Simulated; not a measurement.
Crystal: CdCl2.

```
Cd Cl
1.0
     1.92500    1.11140    5.82000
    -1.92500    1.11140    5.82000
     0.00000   -2.22280    5.82000
Cd Cl
1 2
Cartesian
  0.0000 0.0000 0.0000
  0.0000 0.0000 13.0950
  0.0000 0.0000 4.3650
```

Base run:

```yaml
Program: an electronic-structure code
Functional: PBEsol
Potentials_or_basis: all-electron LAPW, non-relativistic
Cutoff: 213 eV (chosen from the basis error)
Basis_error_allowed: 0.002 eV/atom
k_mesh: 8 × 8 × 8
Occupations: fermi-dirac, width 0.05 eV
Spin: no spin polarisation
```

Its results: band gap on the k mesh 3.79 eV, indirect (least direct gap 3.94 eV); pressure -0.3 GPa; largest force 0.202 eV/Å.

Q: The run is repeated on the same cell with these changes: potentials or basis from all-electron LAPW, non-relativistic to all-electron PAW datasets made for the crystal. What comes out?

A: Band gap on the k mesh 3.27 eV, indirect (least direct gap 3.49 eV); pressure -1.3 GPa; largest force 0.317 eV/Å.

Caveats: the cell's inner coordinates are idealised or old, which leaves forces on the atoms; relativity is left out, which matters for the heavier elements (some runs).

A k mesh can miss the band edges.

The runs don't all hold the same shells in valence.

Time and hardware: of two timed runs behind this (PBEsol band structure; inputs of 3 atoms), the shorter took 25 s of wall time and the longer 27 s, on 2 threads of Intel Xeon at 2.5 GHz (Skylake/Cascade Lake). The hosts were shared, so the times are rough. The program was a development build.
